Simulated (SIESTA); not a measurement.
A run of SIESTA 5.4.2 is set up as follows.

The input AlAs.fdf:

```
SystemName                      AlAs
SystemLabel                     AlAs
NumberOfSpecies                 2
NumberOfAtoms                   2
%block ChemicalSpeciesLabel
  1  33 As
  2  13 Al
%endblock ChemicalSpeciesLabel

LatticeConstant                 1.0 Ang
%block LatticeVectors
     0.0000000000     2.8304000000     2.8304000000
     2.8304000000     0.0000000000     2.8304000000
     2.8304000000     2.8304000000     0.0000000000
%endblock LatticeVectors
AtomicCoordinatesFormat         Fractional
%block AtomicCoordinatesAndAtomicSpecies
     0.7500000000     0.7500000000     0.7500000000  1  As
     0.0000000000     0.0000000000     0.0000000000  2  Al
%endblock AtomicCoordinatesAndAtomicSpecies

%block kgrid.MonkhorstPack
    6   0   0  0.0
    0   6   0  0.0
    0   0   6  0.0
%endblock kgrid.MonkhorstPack
XC.Functional                   GGA
XC.Authors                      PBE
PAO.BasisSize                   DZP
PAO.EnergyShift                 0.002 Ry
Mesh.Cutoff                     500 Ry
OccupationFunction              FD
ElectronicTemperature           0.05 eV
MaxSCFIterations                120
SCF.MustConverge                false
SCF.Mixer.Method                Pulay
SCF.Mixer.Weight                0.25
SCF.Mixer.History               8
SCF.DM.Tolerance                5.0e-05
SCF.H.Tolerance                 1.0e-03 eV
WriteForces                     true
Charge.Mulliken                 end
MD.TypeOfRun                    Broyden
MD.Steps                        40
MD.MaxForceTol                  0.01 eV/Ang
MD.MaxDispl                     0.1 Ang
WriteCoorStep                   true
AtomCoorFormatOut               Fractional
MD.VariableCell                 true
MD.MaxStressTol                 0.05 GPa
%block PAO.Basis
  Al 2
  n=3 0 2
    7.312 0.000
  n=3 1 2 P 1
    9.500 0.000
%endblock PAO.Basis
```

Potentials or basis: PseudoDojo 0.4 standard (PBE files), DZP (energy shift 0.002 Ry; radii capped at 9.5 bohr).

The run is started by

```bash
$ siesta < AlAs.fdf > AlAs.out 2>&1
```

Problem. What does it give for the relaxed volume?

Solution. 23.90 Å³/atom.

Problem. What does it give for the space group after relaxing (to 0.05 Å)?

Solution. F-43m (No. 216).

Problem. What does it give for the band gap on the k mesh?

Solution. 1.72 eV, indirect (least direct gap 1.85 eV).

Final structure:
```yaml
crystal:
  lattice:
    - [0.00051, 2.88068, 2.88068]
    - [2.88068, 0.00051, 2.88068]
    - [2.88068, 2.88068, 0.00051]
  atoms:
    - { symbol: As, position: [0.75001, 0.75001, 0.75001] }
    - { symbol: Al, position: [0.99999, 0.99999, 0.99999] }
```

Caveat: semicore shells carry a single zeta, which can move pressures by several GPa and volumes by a few percent; the basis of atomic orbitals isn't converged, which shifts pressures, moduli and gaps. Zero-point motion and thermal expansion aren't in these numbers.

Time and hardware: the PBE cell relaxation behind this (2 atoms in its input) took 2.1 min of wall time on one thread of Arm Neoverse V1. The host was shared with other jobs.
